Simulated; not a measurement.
# BaTi2Bi2O (P4/mmm): reference runs

Aim: a first look at BaTi2Bi2O with PBE, on the cell as given and on a disturbed one, and energy against volume gives the equilibrium volume and stiffness.

Everything below comes from runs of the program. Logs are shortened: lines on timing, memory, paths and dates and some standing lists are left out, and cuts for length are marked.

**1. Starting point**

The structure is tetragonal, space group P4/mmm (No. 123). Conventional cell: a = 4.115 Å, b = 4.115 Å, c = 8.707 Å, α = 90.00°, β = 90.00°, γ = 90.00°. Around Bi (site symmetry 4mm) lie 4 Ti at 2.98 Å. Around Ba (site symmetry 4/mmm) lie 8 Bi at 3.65 Å and 4 Ba at 4.12 Å. Ti (site symmetry mmm) has 2 O at 2.06 Å as nearest neighbours. O (site symmetry 4/mmm) has 4 Ti at 2.06 Å as nearest neighbours.

The cell comes from a database or a generator and needn't be the stable form of this composition.

**2. Single point, PBE**

Input file input.yaml:

```yaml
crystal:
  lattice:
    - [4.115314, 0.0, 0.0]
    - [0.0, 4.115314, 0.0]
    - [0.0, 0.0, 8.707278]
  atoms:
    - { symbol: Bi, position: [0.0, 0.0, 0.752436] }
    - { symbol: Bi, position: [0.0, 0.0, 0.247564] }
    - { symbol: Ba, position: [0.5, 0.5, 0.5] }
    - { symbol: Ti, position: [0.5, 0.0, 0.0] }
    - { symbol: Ti, position: [0.0, 0.5, 0.0] }
    - { symbol: O, position: [0.5, 0.5, 0.0] }
hamiltonian:
  xc: pbe
  pseudopotentials: { kind: paw }
kpoints:
  mp_grid: { grid: [7, 7, 3] }
scf:
  occupations: { method: fermi_dirac, width: 0.05 }
output:
  forces: true
  stress: true
  eigenvalues: true
  write_density: true
  write_potential: true
  elf: true
  volumetric_format: npy
```

Potentials or basis: built-in PAW.

Run with:

```console
$ dft run input.yaml --threads 2 --pin off --max-ram 5120MiB --backend cpu --events-out ev --progress --plain --runs-dir out
```

What it wrote:

```text
Warning: RAYON_NUM_THREADS=2 ignored (pool sized by the plan → 2); use --threads N
Engine: dft, x86_64-unknown-linux-gnu
Pseudopotentials: kind: paw
Pseudopotential: Bi, paw, valence charge 15, recommended cutoff 420 eV (normal), Bi.paw
Pseudopotential: Ba, paw, valence charge 10, recommended cutoff 420 eV (normal), Ba.paw
Pseudopotential: Ti, paw, valence charge 12, recommended cutoff 420 eV (normal), Ti.paw
Pseudopotential: O, paw, valence charge 6, recommended cutoff 420 eV (normal), O.paw
Functional definition: PBE
  parameter kappa = 0.804
  parameter beta = 0.06672455060314922
  exchange = pbe_x(kappa = kappa, mu = beta*pi^2/3)
  correlation = pbe_c(beta = beta)
Crystal: 6 atoms, lattice volume = 147.465 Å³
Basis set: ecut = 420 eV, 2869 PW (Γ), exchange–correlation on 60×60×120 points (8 copies of the dense FFT grid, shifted against one another)
Bands: 42, of which v1, the nominal top of the filled ones, is band 35 counted from 1 (34 counted from 0)
Symmetry: 16 space group operations
Space group: P4/mmm (ITA 123), of the structure as read, at distance tolerance 5.3e-5 Å
k-points: 20 of 147
Non-local potential: Bi, projectors of the file, l = 0: 2, l = 1: 2, l = 2: 2, l = 3: 2
Non-local potential: Ba, projectors of the file, l = 0: 3, l = 1: 2, l = 2: 2, l = 3: 2
Non-local potential: Ti, projectors of the file, l = 0: 3, l = 1: 2, l = 2: 3, l = 3: 1
Non-local potential: O, projectors of the file, l = 0: 2, l = 1: 2, l = 2: 1
PAW form: soft (Blöchl's): semilocal exchange-correlation on the pseudo side does not see the compensation charge
PAW one-centre angular grid: Bi, 590 points (default); XC on 64 Gauss nodes
PAW one-centre angular grid: Ba, 194 points (default); XC on 64 Gauss nodes
PAW one-centre angular grid: Ti, 590 points (default); XC on 64 Gauss nodes
PAW one-centre angular grid: O, 110 points (default); XC on 64 Gauss nodes
Initial density: superposition of atomic densities (neutral atoms: chi_scale 0, normalization atom), corrected by the library's trained network
Initial wavefunctions: pseudopotential atomic-orbital guess
Functional: x = pbe(κ = 0.804, μ = 0.2195149727645171), c = pbe(β = 0.06672455060314922)
SCF iter   1: F=—  HF=-36314.391452 eV  |F-HF|=—  |Δ(HF+E_count)|=         —  Δρ=7.88e-3  dr2=6.69e-1  ethr=1.77e-3  ⟨swp⟩=7.6  Hψ=3894  notcnv=0
preconditioner: auto → Kerker (q_TF=auto, 2.410 Å⁻¹)  [metal: Δε(μ)=0.083 eV  Ē_g=7.420 eV  σ=0.050 eV  W_gap=0.39  n_scr=38 (ndim 8)  ℏωp=16.7 eV  f_vac=0.002  D(μ)=2.68/eV (n_scr^D=16)]
SCF iter   2: F=—  HF=-36314.360777 eV  |F-HF|=—  |Δ(HF+E_count)|=   3.07e-2  Δρ=3.59e-3  dr2=2.03e-1  ethr=9.56e-4  ⟨swp⟩=2.1  Hψ=1084  notcnv=0
preconditioner: auto → Resta (q_TF=auto, 2.410 Å⁻¹)  ε∞=6.1  [insulator: Δε(μ)=0.144 eV  Ē_g=7.451 eV  σ=0.050 eV  W_gap=0.54  n_scr=38 (ndim 8)  ℏωp=16.7 eV  f_vac=0.002  D(μ)=2.90/eV (n_scr^D=16)  ε∞_Penn≈6.1]
SCF iter   3: F=—  HF=-36314.341025 eV  |F-HF|=—  |Δ(HF+E_count)|=   1.98e-2  Δρ=7.57e-4  dr2=1.66e-3  ethr=2.90e-4  ⟨swp⟩=2.9  Hψ=1139  notcnv=0  defer=1
SCF iter   4: F=—  HF=-36314.340614 eV  |F-HF|=—  |Δ(HF+E_count)|=   4.11e-4  Δρ=2.89e-4  dr2=2.02e-4  ethr=2.37e-6  ⟨swp⟩=2.0  Hψ=1495  notcnv=0  defer=1
SCF iter   5: F=—  HF=-36314.340590 eV  |F-HF|=—  |Δ(HF+E_count)|=   2.37e-5  Δρ=7.79e-5  dr2=1.03e-5  ethr=2.88e-7  ⟨swp⟩=2.0  Hψ=1152  notcnv=0  defer=1
SCF iter   6: F=—  HF=-36314.340521 eV  |F-HF|=—  |Δ(HF+E_count)|=   6.95e-5  Δρ=3.74e-5  dr2=1.49e-6  ethr=1.47e-8  ⟨swp⟩=2.0  Hψ=1538  notcnv=0  defer=1
SCF iter   7: F=—  HF=-36314.340521 eV  |F-HF|=—  |Δ(HF+E_count)|=   4.49e-8  Δρ=1.03e-5  dr2=1.74e-7  ethr=2.14e-9  ⟨swp⟩=2.0  Hψ=1176  notcnv=0  defer=1
SCF iter   8: F=-36314.340521 eV  HF=-36314.340521 eV  |F-HF|=8.51e-10  |Δ(HF+E_count)|=   4.27e-8  Δρ=2.96e-6  dr2=1.46e-8  ethr=1.43e-10  ⟨swp⟩=11.2  Hψ=7096  notcnv=0
SCF 1 converged in 8 iterations: F = -36314.340521 eV  dr2 = 1.46e-8
SCF converged after 8 iterations
Free energy (F): -36314.340521 eV
Harris-Foulkes:  -36314.340521 eV  (|F-HF|=8.51e-10)
Internal energy: -36314.312309 eV  (E = F + TS)
E sigma→0 (E₀):  -36314.326415 eV
Entropy (-TS):   -0.028212 eV (-4.702 meV/atom)
Fermi energy:    11.337464 eV
--- Per-component energies (eV) ---
  E_band       = -575.642562
  E_kinetic    = 1496.995470
  E_local      = -7157.779995  (includes V_loc(G=0)·N_el)
  E_nonlocal   = 1237.529565
  E_hartree    = 2798.577662
  E_xc         = -739.364430
  E_vxc        = -762.935910  (∫ρ·V_xc dr)
  E_paw        = -28807.133954  (= ΣΔE_a)
  E_vpaw       = -986.612920  (= ΣTr[D̂ρ^β])
  E_aug_tail   = 0.001711  (compensation charges beyond the density's cutoff)
  E_ewald      = -5143.138337
  E_smearing   = -0.028212  (= −TS)
  E_closure    = 0.000000  (closes the sum)
  Σ components = -36314.340521   (vs F -36314.340521, Δ=0.00e0)
--- Forces (eV/Å), atoms counted from 1 ---
  atom   1  Bi     0.00000000     0.00000000     0.02546981
  atom   2  Bi     0.00000000     0.00000000    -0.02546981
  atom   3  Ba     0.00000000     0.00000000     0.00000000
  atom   4  Ti     0.00000000     0.00000000     0.00000000
  atom   5  Ti     0.00000000     0.00000000     0.00000000
  atom   6  O      0.00000000     0.00000000     0.00000000
  max |Σ_I F_I| component: 4.87e-29 eV/Å
--- Stress (GPa, compression-positive) ---
       -0.561357       0.000000       0.000000
        0.000000      -0.561357       0.000000
        0.000000       0.000000      -0.782752
  P = ⅓ Tr σ = -0.6352 GPa (-6.352 kbar)
--- Band table (eV; the first three rows and the last of 20) ---
  k-point 0: bands = ["-46.1627", "-46.0767", "-22.5905", "-22.5905", "-22.5718", "-22.4898", "-22.1017", "-22.1017", "-17.4045", "-11.0597", "-11.0546", "-11.0486", "-11.0486", "-11.0455", "-11.0455", "-11.0312", "-11.0304", "-11.0298", "-11.0112", "-8.6928", "-2.7883", "-2.4201", "-2.4201", "-0.0637", "0.7131", "6.2572", "6.2572", "6.6146", "6.6720", "9.5667", "9.5667", "9.8816", "10.0990", "10.8591", "11.3307", "11.5966", "11.5966", "12.1251", "12.4604", "12.4604", "12.7598", "13.0920"]
  k-point 1: bands = ["-46.1627", "-46.0767", "-22.5905", "-22.5905", "-22.5718", "-22.4898", "-22.1017", "-22.1017", "-17.4045", "-11.0594", "-11.0548", "-11.0509", "-11.0509", "-11.0432", "-11.0432", "-11.0303", "-11.0299", "-11.0268", "-11.0156", "-8.6929", "-2.7938", "-2.4201", "-2.4201", "0.1085", "0.5019", "6.2558", "6.2558", "6.5544", "7.2196", "9.0584", "9.6431", "9.6431", "9.8816", "10.9276", "11.2628", "11.2628", "11.4268", "11.9615", "12.4879", "12.4879", "13.2147", "13.3769"]
  k-point 2: bands = ["-46.1584", "-46.0809", "-22.5889", "-22.5801", "-22.5676", "-22.4937", "-22.1156", "-22.1125", "-17.3971", "-11.0556", "-11.0519", "-11.0484", "-11.0480", "-11.0477", "-11.0453", "-11.0320", "-11.0313", "-11.0290", "-11.0096", "-8.6133", "-2.7494", "-2.5631", "-2.4090", "0.0735", "0.7199", "5.8507", "6.1830", "6.5004", "6.8757", "9.4917", "9.6812", "9.9138", "10.0142", "10.3721", "10.6287", "11.6249", "11.9688", "12.2511", "12.3588", "12.4620", "12.9350", "13.1473"]
  k-point 19: bands = ["-46.1209", "-46.1166", "-22.8388", "-22.5307", "-22.5266", "-22.3626", "-22.3037", "-21.9839", "-17.3302", "-11.0580", "-11.0579", "-11.0505", "-11.0504", "-11.0474", "-11.0442", "-11.0160", "-11.0141", "-11.0083", "-11.0007", "-7.8685", "-2.8778", "-2.8624", "-2.4898", "0.9434", "1.0620", "4.2477", "4.2674", "5.7254", "7.9922", "7.9966", "8.2340", "8.8747", "8.9412", "9.3952", "11.1716", "11.2481", "12.6515", "12.6868", "12.7717", "12.8461", "12.8940", "12.9371"]
```

Run time: 6.9 s. Hardware: 2 threads of Intel Xeon at 2.70GHz, shared host; peak memory 0.53 GiB.

What came out:

| Item | Value |
| --- | --- |
| Free energy | -36314.3405 eV |
| Pressure | -0.6 GPa |
| Largest force | 0.025 eV/Å |
| Band gap on the k mesh | none (metal or under the smearing width) |

Forces in eV/Å, atoms in the order of the input:
```
Bi   0.000  0.000  0.025
Bi   0.000  0.000 -0.025
Ba   0.000  0.000  0.000
Ti   0.000  0.000  0.000
Ti   0.000  0.000  0.000
O    0.000  0.000  0.000
```

Caveat: spin-orbit coupling is left out, which moves the levels of the heavy elements; semilocal functionals often make such compounds metallic where correlation or magnetic order opens a gap, which also shifts bond lengths.

**3. Single point, PBE (atoms moved at random, drawn with an rms of 0.05 Å)**

Input file input.yaml:

```yaml
crystal:
  lattice:
    - [4.115314, 0.0, 0.0]
    - [0.0, 4.115314, 0.0]
    - [0.0, 0.0, 8.707278]
  atoms:
    - { symbol: Bi, position: [-0.005115, 0.001481, 0.752659] }
    - { symbol: Bi, position: [0.000556, 0.005754, 0.248761] }
    - { symbol: Ba, position: [0.493045, 0.497394, 0.495796] }
    - { symbol: Ti, position: [0.497997, 0.000191, 0.002172] }
    - { symbol: Ti, position: [0.001954, 0.503376, -0.001639] }
    - { symbol: O, position: [0.493859, 0.500581, 0.000345] }
hamiltonian:
  xc: pbe
  pseudopotentials: { kind: paw }
kpoints:
  mp_grid: { grid: [7, 7, 3] }
scf:
  occupations: { method: fermi_dirac, width: 0.05 }
output:
  forces: true
  stress: true
  eigenvalues: true
```

Potentials or basis: built-in PAW.

Run with:

```console
$ dft run input.yaml --threads 2 --pin off --max-ram 5120MiB --backend cpu --events-out ev --progress --plain --runs-dir out
```

What it wrote:

```text
Warning: RAYON_NUM_THREADS=2 ignored (pool sized by the plan → 2); use --threads N
[... 11 set-up lines as earlier in the session ...]
Crystal: 6 atoms, lattice volume = 147.465 Å³
Basis set: ecut = 420 eV, 2869 PW (Γ), exchange–correlation on 60×60×120 points (8 copies of the dense FFT grid, shifted against one another)
Bands: 42, of which v1, the nominal top of the filled ones, is band 35 counted from 1 (34 counted from 0)
Symmetry: 1 space group operations
Space group: P1 (ITA 1), of the structure as read, at distance tolerance 5.3e-5 Å
k-points: 74 of 147 (time reversal used)
[... 12 set-up lines as earlier in the session ...]
SCF iter   1: F=—  HF=-36314.379365 eV  |F-HF|=—  |Δ(HF+E_count)|=         —  Δρ=7.89e-3  dr2=6.74e-1  ethr=1.77e-3  ⟨swp⟩=7.9  Hψ=14530  notcnv=0
preconditioner: auto → Kerker (q_TF=auto, 2.410 Å⁻¹)  [metal: Δε(μ)=0.077 eV  Ē_g=7.418 eV  σ=0.050 eV  W_gap=0.36  n_scr=38 (ndim 8)  ℏωp=16.7 eV  f_vac=0.002  D(μ)=2.70/eV (n_scr^D=16)]
SCF iter   2: F=—  HF=-36314.348876 eV  |F-HF|=—  |Δ(HF+E_count)|=   3.05e-2  Δρ=3.57e-3  dr2=2.01e-1  ethr=9.63e-4  ⟨swp⟩=1.9  Hψ=3958  notcnv=0  defer=2
preconditioner: auto → Resta (q_TF=auto, 2.410 Å⁻¹)  ε∞=6.1  [insulator: Δε(μ)=0.136 eV  Ē_g=7.449 eV  σ=0.050 eV  W_gap=0.53  n_scr=38 (ndim 8)  ℏωp=16.7 eV  f_vac=0.002  D(μ)=2.93/eV (n_scr^D=16)  ε∞_Penn≈6.1]
SCF iter   3: F=—  HF=-36314.329413 eV  |F-HF|=—  |Δ(HF+E_count)|=   1.95e-2  Δρ=7.54e-4  dr2=1.82e-3  ethr=2.87e-4  ⟨swp⟩=3.2  Hψ=4454  notcnv=0  defer=2
SCF iter   4: F=—  HF=-36314.328989 eV  |F-HF|=—  |Δ(HF+E_count)|=   4.24e-4  Δρ=2.91e-4  dr2=2.01e-4  ethr=2.60e-6  ⟨swp⟩=2.0  Hψ=5518  notcnv=0  defer=2
SCF iter   5: F=—  HF=-36314.328964 eV  |F-HF|=—  |Δ(HF+E_count)|=   2.46e-5  Δρ=7.57e-5  dr2=1.02e-5  ethr=2.87e-7  ⟨swp⟩=2.0  Hψ=4282  notcnv=0  defer=2
SCF iter   6: F=—  HF=-36314.328918 eV  |F-HF|=—  |Δ(HF+E_count)|=   4.68e-5  Δρ=3.33e-5  dr2=1.24e-6  ethr=1.46e-8  ⟨swp⟩=2.0  Hψ=5720  notcnv=0  defer=2
SCF iter   7: F=—  HF=-36314.328918 eV  |F-HF|=—  |Δ(HF+E_count)|=   1.12e-7  Δρ=1.01e-5  dr2=1.71e-7  ethr=1.76e-9  ⟨swp⟩=2.0  Hψ=4391  notcnv=0  defer=2
SCF iter   8: F=-36314.328918 eV  HF=-36314.328918 eV  |F-HF|=1.96e-9  |Δ(HF+E_count)|=   3.51e-8  Δρ=3.24e-6  dr2=1.63e-8  ethr=1.43e-10  ⟨swp⟩=7.3  Hψ=14809  notcnv=0
SCF 1 converged in 8 iterations: F = -36314.328918 eV  dr2 = 1.63e-8
SCF converged after 8 iterations
Free energy (F): -36314.328918 eV
Harris-Foulkes:  -36314.328918 eV  (|F-HF|=1.96e-9)
Internal energy: -36314.300531 eV  (E = F + TS)
E sigma→0 (E₀):  -36314.314724 eV
Entropy (-TS):   -0.028386 eV (-4.731 meV/atom)
Fermi energy:    11.335016 eV
--- Per-component energies (eV) ---
  E_band       = -575.723543
  E_kinetic    = 1496.987310
  E_local      = -7145.542074  (includes V_loc(G=0)·N_el)
  E_nonlocal   = 1237.546291
  E_hartree    = 2792.408980
  E_xc         = -739.357535
  E_vxc        = -762.925112  (∫ρ·V_xc dr)
  E_paw        = -28807.133758  (= ΣΔE_a)
  E_vpaw       = -986.613612  (= ΣTr[D̂ρ^β])
  E_aug_tail   = 0.001719  (compensation charges beyond the density's cutoff)
  E_ewald      = -5149.211463
  E_smearing   = -0.028386  (= −TS)
  E_closure    = 0.000000  (closes the sum)
  Σ components = -36314.328918   (vs F -36314.328918, Δ=0.00e0)
--- Forces (eV/Å), atoms counted from 1 ---
  atom   1  Bi     0.01680604    -0.00082388    -0.00637357
  atom   2  Bi    -0.07798612    -0.07223589    -0.13495960
  atom   3  Ba     0.03570938     0.03953396     0.09012579
  atom   4  Ti     0.01991660     0.06042829    -0.10408216
  atom   5  Ti    -0.29074524    -0.07101115     0.13737090
  atom   6  O      0.29629222     0.04411185     0.01791954
  max |Σ_I F_I| component: 7.12e-6 eV/Å
--- Stress (GPa, compression-positive) ---
       -0.501626      -0.002528      -0.101006
       -0.002528      -0.533246      -0.077756
       -0.101006      -0.077756      -0.859555
  P = ⅓ Tr σ = -0.6315 GPa (-6.315 kbar)
--- Band table (eV; the first three rows and the last of 74) ---
  k-point 0: bands = ["-46.1664", "-46.0803", "-22.5957", "-22.5943", "-22.5751", "-22.4932", "-22.1056", "-22.1044", "-17.3979", "-11.0707", "-11.0617", "-11.0612", "-11.0461", "-11.0443", "-11.0387", "-11.0353", "-11.0350", "-11.0186", "-11.0064", "-8.6979", "-2.7855", "-2.4149", "-2.4145", "-0.0612", "0.7157", "6.2462", "6.2512", "6.6140", "6.6627", "9.5710", "9.5721", "9.8860", "10.0947", "10.8560", "11.3212", "11.5882", "11.6014", "12.1300", "12.4585", "12.4645", "12.7629", "13.0849"]
  k-point 1: bands = ["-46.1664", "-46.0803", "-22.5957", "-22.5943", "-22.5751", "-22.4932", "-22.1056", "-22.1044", "-17.3979", "-11.0706", "-11.0622", "-11.0617", "-11.0461", "-11.0443", "-11.0364", "-11.0348", "-11.0346", "-11.0186", "-11.0087", "-8.6980", "-2.7910", "-2.4149", "-2.4146", "0.1102", "0.5054", "6.2450", "6.2501", "6.5435", "7.2210", "9.0537", "9.6477", "9.6502", "9.8860", "10.9217", "11.2546", "11.2587", "11.4296", "11.9632", "12.4866", "12.4901", "13.2178", "13.3795"]
  k-point 2: bands = ["-46.1620", "-46.0845", "-22.5963", "-22.5819", "-22.5707", "-22.4970", "-22.1197", "-22.1149", "-17.3905", "-11.0665", "-11.0630", "-11.0610", "-11.0459", "-11.0424", "-11.0377", "-11.0355", "-11.0351", "-11.0201", "-11.0045", "-8.6185", "-2.7466", "-2.5584", "-2.4035", "0.0766", "0.7223", "5.8400", "6.1791", "6.4909", "6.8759", "9.4930", "9.6875", "9.9077", "10.0230", "10.3686", "10.6258", "11.6135", "11.9714", "12.2505", "12.3625", "12.4591", "12.9358", "13.1449"]
  k-point 73: bands = ["-46.1317", "-46.1140", "-22.6853", "-22.5413", "-22.5245", "-22.4428", "-22.2569", "-22.0872", "-17.3529", "-11.0683", "-11.0625", "-11.0538", "-11.0503", "-11.0412", "-11.0357", "-11.0278", "-11.0242", "-11.0207", "-10.9963", "-8.2038", "-3.0186", "-2.5593", "-2.4646", "0.6083", "0.8831", "4.5642", "5.5333", "5.8008", "7.8595", "8.1954", "8.7511", "9.0970", "9.9491", "10.1000", "11.3067", "11.8922", "11.9405", "12.2624", "12.3913", "12.6713", "12.9444", "13.0953"]
```

It took 22 s on 2 threads of Intel Xeon at 2.70GHz, shared host; peak memory 0.66 GiB.

Results:

- Free energy: -36314.3289 eV
- Pressure: -0.6 GPa
- Largest force: 0.329 eV/Å
- Band gap on the k mesh: none (metal or under the smearing width)

Forces in eV/Å, atoms in the order of the input:
```
Bi   0.017 -0.001 -0.006
Bi  -0.078 -0.072 -0.135
Ba   0.036  0.040  0.090
Ti   0.020  0.060 -0.104
Ti  -0.291 -0.071  0.137
O    0.296  0.044  0.018
```

Caveat: spin-orbit coupling is left out, which moves the levels of the heavy elements; semilocal functionals often make such compounds metallic where correlation or magnetic order opens a gap, which also shifts bond lengths.

(Part 1 of 2 ends here.)
